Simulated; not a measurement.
Input and command of a calculation (plane waves; scalar-relativistic PAW potentials unless the input names others):

```yaml
crystal:
  lattice:
    - [3.490628992, 0.0, 0.0]
    - [-1.745314496, 2.9927436485, 0.0]
    - [0.0, 0.0, 11.3655995291]
  atoms:
    - { symbol: In, position: [0.0, 0.0, 0.7495174837] }
    - { symbol: In, position: [0.3333333333, 0.6666666667, 0.0087651551] }
    - { symbol: In, position: [0.3333333333, 0.6666666667, 0.4900967173] }
    - { symbol: Ga, position: [0.0, 0.0, 0.2465973436] }
    - { symbol: "N", position: [0.0, 0.0, 0.0748322874] }
    - { symbol: "N", position: [0.0, 0.0, 0.5577675029] }
    - { symbol: "N", position: [0.3333333333, 0.6666666667, 0.2962545618] }
    - { symbol: "N", position: [0.3333333333, 0.6666666667, 0.8169669482] }
basis:
  ecutwfc: "520 ev"
kpoints:
  mp_grid: { grid: [12, 12, 4] }
hamiltonian:
  xc: pbe
scf:
  occupations: { method: gaussian, width: 0.15 }
  max_iter: 60
output:
  forces: true
  eigenvalues: true
  stress: true
```

```bash
dft run input.yaml --threads 2 --pin off --max-ram 5120MiB --backend cpu --events-out ev --progress --plain --runs-dir out
```

Problem. Will this input run?

Solution. The program refuses it, because of a cutoff in the wrong unit (basis.ecutwfc: 420 → "520 ev"). With the sound run's settings it is accepted.

Abridged log:
```
Error: YAML parse error: error: line 16 column 12: unknown unit factor `ev` — a unit is read by its exact case: `eV` is a unit here, `ev` is not
  --> <input>:16:12
   |
14 |     - { symbol: "N", position: [0.3333333333, 0.6666666667, 0.8169669482] }
15 | basis:
16 |   ecutwfc: "520 ev"
   |            ^ unknown unit factor `ev` — a unit is read by its exact case: `eV` is a unit here, `ev` is not
17 | kpoints:
18 |   mp_grid: { grid: [12, 12, 4] }
   |
```